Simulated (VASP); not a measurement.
Write the native input for VASP 6.6.1 that does the following.

* Task: single point
* Functional: PBE
* Potentials or basis: VASP PAW PBE potentials, release 64 (Ta_pv, C, H)
* Cutoff: 520 eV
* k mesh: 9 × 9 × 1
* Occupations: gaussian, width 0.1 eV
* Spin: no spin polarisation
* Dipole correction: yes
* Further INCAR settings: ALGO = Fast; EDIFF = 1e-06; NBANDS = 36

The structure of Ta4HC2 lies in POSCAR:

```
Ta4HC2
1.0
    3.1216111251      0.0000000000      0.0000000000
   -1.5608055626      2.7033945351      0.0000000000
    0.0000000000      0.0000000000     26.4710665523
Ta C H
4 2 1
Direct
    0.6666666667      0.3333333333      0.3211053088
    0.3333333333      0.6666666667      0.4159053558
    0.6666849163      0.3333698325      0.5096820121
    0.3334143815      0.6668287630      0.6020829474
    0.0000000000      0.0000000000      0.3685053323
    0.0000494086      0.0000988171      0.5555895361
   -0.3332622018     -0.6665244037      0.6395346591
```

The input as run:

INCAR

```
  ALGO = Fast
  DIPOL = 0.5 0.5 0.487
  EDIFF = 1E-6
  ENCUT = 520
  GGA = PE
  IDIPOL = 3
  ISIF = 2
  ISMEAR = 0
  LASPH = T
  LCHARG = F
  LDIPOL = T
  LREAL = F
  LWAVE = F
  NBANDS = 36
  NELM = 100
  PREC = Accurate
  SIGMA = 0.1
```

KPOINTS

```
k-points
0
Gamma
  9 9 1
```

Potentials or basis: VASP PAW PBE potentials, release 64 (Ta_pv, C, H).

The run is started by

```bash
$ cat potpaw_PBE.64/Ta_pv/POTCAR potpaw_PBE.64/C/POTCAR potpaw_PBE.64/H/POTCAR > POTCAR
$ mpirun -np 1 vasp_std > vasp.out
```

Results of the run:

| Quantity | Value |
| --- | --- |
| Largest force | 0.562 eV/Å |
| Band gap on the k mesh | none (metal or under the smearing width) |

Wall time 4.8 min on 1 thread of Intel(R) Xeon(R) Platinum 8375C CPU @ 2.90GHz (Ice Lake), on a shared host, peak memory 0.44 GiB.
